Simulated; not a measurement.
Relaxed structure of CHCl3 on the (100) surface of MgO, one molecule per 35.4 Å² (the molecule's atoms stand last):

```
CELL_PARAMETERS angstrom
5.95062 0.00000 0.00000
0.00000 5.95062 0.00000
0.00000 0.00000 27.05918
ATOMIC_POSITIONS crystal
Mg 0.25000 0.25000 0.29565
Mg 0.25000 0.75000 0.29565
Mg 0.75000 0.25000 0.29565
Mg 0.75000 0.75000 0.29565
O 0.50000 0.50000 0.29565
O 0.50000 0.00000 0.29565
O 0.00000 0.50000 0.29565
O 0.00000 0.00000 0.29565
Mg 0.50000 0.50000 0.37340
Mg 0.50000 0.00000 0.37340
Mg 0.00000 0.50000 0.37340
Mg 0.00000 0.00000 0.37340
O 0.75000 0.75000 0.37340
O 0.75000 0.25000 0.37340
O 0.25000 0.75000 0.37340
O 0.25000 0.25000 0.37340
Mg 0.75042 0.74943 0.45155
Mg 0.75001 0.25046 0.45147
Mg 0.24965 0.74942 0.45136
Mg 0.24993 0.25053 0.45155
O 0.99975 0.00053 0.45117
O 0.99971 0.49941 0.45147
O 0.50029 0.00020 0.45111
O 0.50032 0.49977 0.45144
Mg 0.00147 0.99864 0.52845
Mg 0.00177 0.50106 0.52965
Mg 0.49826 0.99796 0.52790
Mg 0.49811 0.50259 0.52949
O 0.25054 0.24910 0.53011
O 0.24972 0.75096 0.53015
O 0.74919 0.24858 0.53171
O 0.75088 0.75101 0.52989
Cl 0.52091 0.55443 0.63876
C 0.71039 0.32126 0.64164
Cl 0.99226 0.41730 0.64747
Cl 0.63591 0.13257 0.68912
H 0.70197 0.23950 0.60513
```

All numbers below come from an electronic-structure code, DFT PBE+D3(BJ), scalar-relativistic, plane waves, PAW. Plane waves to 420 eV, a k mesh through Γ of 3×3×1 on the computed 37-atom cell and Gaussian smearing (0.05 eV); no spin polarisation. A dipole correction removes the field between periodic images along c.

The slab and the molecular layer are also computed alone at these places.

Problem. How does the adsorption energy per molecule split into interaction and deformation?

Solution. E_ads = -0.667 eV: interaction of the rigid parts -0.625 eV, deformation of the slab +0.028 eV, deformation of the molecule with its lateral interactions -0.071 eV.

Problem. How much charge moves across the plane at z = 15.38 Å, midway between slab and molecule?

Solution. No net charge (under 0.01 e); half the integral of |Δρ| is 0.17 e.

Problem. How does the density difference (whole less rigid parts, positive where electrons gather), summed over the plane, run along c?

Solution. (z (Å), Δρ (e/Å)): (6.06, 0.000), (6.34, 0.000), (6.48, 0.000), (6.76, 0.000), (6.91, 0.000), (7.19, 0.000), (7.33, 0.000), (7.61, 0.000), (7.75, 0.000), (8.03, 0.000), (8.32, 0.000), (8.46, 0.000), (8.74, 0.000), (8.88, 0.000), (9.16, 0.000), (9.30, 0.000), (9.58, 0.000), (9.72, 0.000), (10.01, 0.000), (10.15, 0.000), (10.43, 0.000), (10.71, 0.000), (10.85, 0.000), (11.13, 0.000), (11.27, 0.000), (11.56, 0.000), (11.70, 0.000), (11.98, 0.000), (12.12, 0.000), (12.40, 0.001), (12.68, 0.002), (12.82, 0.002), (13.11, 0.002), (13.25, 0.001), (13.53, 0.001), (13.67, 0.000), (13.95, -0.001), (14.09, -0.005), (14.38, -0.002), (14.52, 0.008), (14.80, 0.005), (15.08, 0.000), (15.22, 0.001), (15.50, 0.009), (15.64, 0.011), (15.93, 0.003), (16.07, -0.006), (16.35, -0.021), (16.49, -0.017), (16.77, 0.003), (17.05, 0.022), (17.19, 0.018), (17.48, -0.001), (17.62, -0.004), (17.90, -0.012), (18.04, -0.011), (18.32, -0.008), (18.46, -0.009), (18.74, -0.013), (18.89, -0.010), (19.17, 0.002), (19.45, 0.006), (19.59, 0.006), (19.87, 0.004), (20.01, 0.003), (20.29, 0.002), (20.44, 0.001), (20.72, 0.001), (20.86, 0.001), (21.14, 0.000)

Wall time of the runs, where recorded: PBE+D3(BJ) cell relaxation (2 atoms), 1.9 s; PBE+D3(BJ) single point (3 runs, 5 to 37 atoms), 6.5 to 58 s each; PBE+D3(BJ) relaxation (4 runs, 5 to 37 atoms), 18 s to 26 min each. They ran on 4 threads of various Arm Neoverse and Intel Xeon processors. Launch command of the longest: `dft run input.yaml --threads 4 --pin off --max-ram 10240MiB --backend cpu --events-out ev --progress --plain --runs-dir out`. Each time covers all that its run computed. The hosts were shared, and the program was a development build.
